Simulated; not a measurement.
The cell is the one relaxed in the Materials Project (mp-1086), not relaxed further here; entries there can be hypothetical.

An input for TaC and the output that it gave: DFT, r2SCAN, all-electron LAPW, scalar-relativistic.

```yaml
crystal:
  lattice:
    - [0.0, 2.233897694, 2.233897694]
    - [2.233897694, 0.0, 2.233897694]
    - [2.233897694, 2.233897694, 0.0]
  atoms:
    - { symbol: Ta, position: [0.0, 0.0, 0.0] }
    - { symbol: C, position: [0.5, 0.5, 0.5] }
kpoints:
  mp_grid: { grid: [13, 13, 13] }
  band_path:
    path:
      - [0.0, 0.0, 0.0]
      - [0.5, 0.0, 0.5]
      - [0.625, 0.25, 0.625]
      - [0.375, 0.375, 0.75]
      - [0.0, 0.0, 0.0]
      - [0.5, 0.5, 0.5]
      - [0.5, 0.25, 0.75]
      - [0.5, 0.0, 0.5]
    npoints: 8
scf:
  occupations: { method: fermi_dirac, width: 0.05 }
hamiltonian:
  xc: r2scan
  pseudopotentials: { kind: all_electron, lapw: { basis_error: 0.001 } }
output:
  forces: true
  stress: true
  eigenvalues: true
  fatbands: true
  populations: true
  dos: { projected: true, de: 0.2, e_range: [-14, 8] }
```

Output:

```
Ta: projections on atomic orbitals take those of the free atom 1s2 2s2 2p6 3s2 3p6 3d10 4s2 4p6 4d10 4f14 5s2 5p6 5d3 6s2, of charge +0.00 (hamiltonian.pseudopotentials.projection_atoms)
C: projections on atomic orbitals take those of the free atom 1s2 2s2 2p2, of charge +0.00 (hamiltonian.pseudopotentials.projection_atoms)
LAPW: plane waves up to 9.257 Å⁻¹, error target 1.0e-3 eV per atom; small_component_spin mean_spin; C in spheres of 0.918 Å, 6 of its electrons in bands, Dirac shells []; Ta in spheres of 1.316 Å, 43 of its electrons in bands, Dirac shells []
Engine: dft
Pseudopotentials: kind: all_electron
Pseudopotential: Ta, LAPW, valence charge 43, Koelling and Harmon's equation, gaussian nucleus
Pseudopotential: C, LAPW, valence charge 6, Koelling and Harmon's equation, gaussian nucleus
Functional definition: r2SCAN
  parameter k0 = 0.174
  parameter k1 = 0.065
  parameter a1 = 4.9479
  exchange = r2scan_x(k0 = k0, k1 = k1, a1 = a1)
  correlation = r2scan_c
Crystal: 2 atoms, lattice volume = 22.296 Å³
Basis set: ecut = 326.5090064779097 eV, 307 PW (Γ), exchange–correlation at level 3
Bands: 30, of which v1, the nominal top of the filled ones, is band 25 counted from 1 (24 counted from 0)
Symmetry: 48 space group operations
Space group: Fm-3m (ITA 225), of the structure as read, at distance tolerance 2.8e-5 Å
k-points: 84 of 2197
Non-local potential: Ta, projectors of the file, none
Non-local potential: C, projectors of the file, none
Initial density: superposition of atomic densities (chi_scale 0.1, normalization cell, long waves kept (reshape's long-wave potential 0.00 eV rms))
Initial wavefunctions: plane waves of lowest kinetic energy (no species holds an atomic orbital)
Functional: x = r2scan, c = r2scan; τ floored in thin density (d = 2e-4 eV/Å³)
iter 1 solved again at ethr=9.90e-3 eV; its pass at ethr=1.00e-1 eV (dr2=4.85e0 eV) is discarded
SCF iter   1: F=—  HF=-425656.137380 eV  |F-HF|=—  |Δ(HF+E_count)|=         —  Δρ=1.29e-1  dr2=4.85e0  dr2_τ=3.13e0  ethr=9.90e-3  ⟨swp⟩=2.0  Hψ=15201  notcnv=0
preconditioner: auto → Kerker (q_TF=auto, 3.111 Å⁻¹)  [metal: Δε(μ)=0.058 eV  Ē_g=24.316 eV  σ=0.050 eV  W_gap=0.27  n_scr=14 (ndim 8)  ℏωp=42.3 eV  f_vac=0.000  D(μ)=0.70/eV (n_scr^D=0)]
iter 2 solved again at ethr=9.84e-4 eV; its pass at ethr=9.90e-3 eV (dr2=4.82e-1 eV) is discarded
SCF iter   2: F=—  HF=-425654.522350 eV  |F-HF|=—  |Δ(HF+E_count)|=    1.62e0  Δρ=4.01e-2  dr2=4.82e-1  dr2_τ=1.18e0  ethr=9.84e-4  ⟨swp⟩=2.0  Hψ=12776  notcnv=0
preconditioner: auto → none  [insulator: Δε(μ)=0.147 eV  Ē_g=25.282 eV  σ=0.050 eV  W_gap=0.52  n_scr=14 (ndim 8)  ℏωp=42.3 eV  f_vac=0.000  D(μ)=0.39/eV (n_scr^D=0)  ε∞_Penn≈3.8]
SCF iter   3: F=—  HF=-425654.563666 eV  |F-HF|=—  |Δ(HF+E_count)|=         —  Δρ=1.18e-2  dr2=1.56e-2  dr2_τ=1.28e-1  ethr=9.84e-4  ⟨swp⟩=3.0  Hψ=7780  notcnv=0
the basis was enlarged: its passes take 5.2 MiB over the memory plan, 1 of 1 planned eigensolver slots
SCF iter   4: F=—  HF=-425654.613287 eV  |F-HF|=—  |Δ(HF+E_count)|=   4.96e-2  Δρ=4.29e-3  dr2=1.41e-3  dr2_τ=1.27e0  ethr=3.19e-5  ⟨swp⟩=3.0  Hψ=8027  notcnv=0
SCF iter   5: F=—  HF=-425654.599427 eV  |F-HF|=—  |Δ(HF+E_count)|=   1.39e-2  Δρ=1.97e-3  dr2=7.44e-4  dr2_τ=5.37e-3  ethr=2.87e-6  ⟨swp⟩=3.0  Hψ=7770  notcnv=0
SCF iter   6: F=—  HF=-425654.600295 eV  |F-HF|=—  |Δ(HF+E_count)|=   8.68e-4  Δρ=3.03e-4  dr2=2.10e-5  dr2_τ=3.10e-5  ethr=1.52e-6  ⟨swp⟩=3.0  Hψ=7748  notcnv=0
SCF iter   7: F=—  HF=-425654.600275 eV  |F-HF|=—  |Δ(HF+E_count)|=   1.97e-5  Δρ=1.32e-4  dr2=3.89e-6  dr2_τ=2.49e-6  ethr=4.29e-8  ⟨swp⟩=2.0  Hψ=7318  notcnv=0
SCF iter   8: F=—  HF=-425654.600275 eV  |F-HF|=—  |Δ(HF+E_count)|=   3.33e-7  Δρ=3.32e-5  dr2=2.39e-7  dr2_τ=1.93e-8  ethr=7.95e-9  ⟨swp⟩=3.0  Hψ=7710  notcnv=0
SCF iter   9: F=-425654.600275 eV  HF=-425654.600275 eV  |F-HF|=6.98e-9  |Δ(HF+E_count)|=   1.81e-7  Δρ=4.24e-6  dr2=2.86e-9  dr2_τ=2.83e-8  ethr=4.87e-10  ⟨swp⟩=3.0  Hψ=7722  notcnv=0
SCF 1 converged in 9 iterations: F = -425654.600275 eV  dr2 = 2.86e-9
NSCF: frozen V_eff on 57 k-points
SCF converged after 9 iterations
Free energy (F): -425654.600275 eV
Harris-Foulkes:  -425654.600275 eV  (|F-HF|=6.98e-9)
Internal energy: -425654.596909 eV  (E = F + TS)
E sigma→0 (E₀):  -425654.598592 eV
Entropy (-TS):   -0.003367 eV (-1.683 meV/atom)
Fermi energy:    24.978099 eV
--- Per-component energies (eV) ---
  E_band       = -4671.510841
  E_kinetic    = 474959.623962
  E_xc         = -8820.864867
  E_electrostatic = -891793.356004  (all electrons and nuclei)
  E_smearing   = -0.003367  (= −TS)
  E_closure    = 0.000000  (closes the sum)
  Σ components = -425654.600275   (vs F -425654.600275, Δ=0.00e0)
  Basis errors (estimates in eV, not in F): energy 6.6e-4 per atom: plane waves 6.2e-4 (3.2e-4 summed), levels above the bands 8.1e-94, relativity 7.8e-7, radial functions 4.4e-5, core shells 2.2e-7; eigenvalues (radial functions only) 3.7e-6; not estimated: angular momenta, meshes, grids; target (lapw.basis_error) 1.0e-3; muffin-tin radii C 0.918 Å, Ta 1.316 Å
--- Forces (eV/Å), atoms counted from 1 ---
  atom   1  Ta    -0.00000000     0.00000000     0.00000000
  atom   2  C      0.00000000    -0.00000000     0.00000000
  max |Σ_I F_I| component: 9.99e-30 eV/Å
--- Stress (GPa, compression-positive) ---
       -1.376757      -0.000000       0.000000
       -0.000000      -1.376757      -0.000000
        0.000000      -0.000000      -1.376757
  P = ⅓ Tr σ = -1.3768 GPa (-13.768 kbar)
--- Band table (eV; the first three rows and the last of 84) ---
  k-point 0: bands = ["-378.6564", "-378.6564", "-378.6564", "-244.8852", "-196.7667", "-196.7667", "-196.7667", "-196.7630", "-196.7630", "-45.8479", "-11.4397", "-11.4397", "-11.4397", "3.8260", "3.8260", "3.8260", "3.8264", "3.8745", "3.8745", "3.8745", "9.2982", "23.6182", "23.6182", "23.6182", "24.3422", "24.3422", "24.3422", "25.5824", "25.5824", "31.8722"]
  k-point 1: bands = ["-378.6564", "-378.6564", "-378.6564", "-244.8852", "-196.7667", "-196.7667", "-196.7667", "-196.7630", "-196.7630", "-45.8452", "-11.4836", "-11.4440", "-11.4440", "3.8251", "3.8279", "3.8279", "3.8279", "3.8725", "3.8725", "3.8746", "9.4674", "22.7016", "23.0769", "23.0769", "24.0724", "24.0724", "24.8976", "26.7339", "26.7339", "32.2171"]
  k-point 2: bands = ["-378.6564", "-378.6564", "-378.6564", "-244.8852", "-196.7667", "-196.7667", "-196.7667", "-196.7630", "-196.7630", "-45.8376", "-11.6035", "-11.4558", "-11.4558", "3.8224", "3.8322", "3.8330", "3.8330", "3.8670", "3.8670", "3.8748", "9.9557", "21.2961", "21.8931", "21.8931", "24.4792", "24.4792", "25.4232", "28.5063", "28.5063", "33.0527"]
  k-point 83: bands = ["-378.6564", "-378.6564", "-378.6564", "-244.8852", "-196.7667", "-196.7667", "-196.7667", "-196.7630", "-196.7630", "-45.7842", "-11.9161", "-11.8574", "-11.6897", "3.8397", "3.8427", "3.8453", "3.8473", "3.8534", "3.8555", "3.8596", "12.3038", "19.1054", "19.7019", "19.9009", "26.2282", "26.9392", "29.1455", "30.2005", "31.5338", "37.9680"]
--- Löwdin populations: 2 sites ---
  site symbol       q [e]
     0     Ta     72.1306
     1      C      6.8168
  spilling = 0.000665 (of n_electrons = 79.000000)
```

Spin polarisation is left out, and whether a magnetic state lies lower isn't shown here.

The run behind this (2 atoms in its input) took 38 s of wall time on one thread (processor not recorded). The program was a development build.
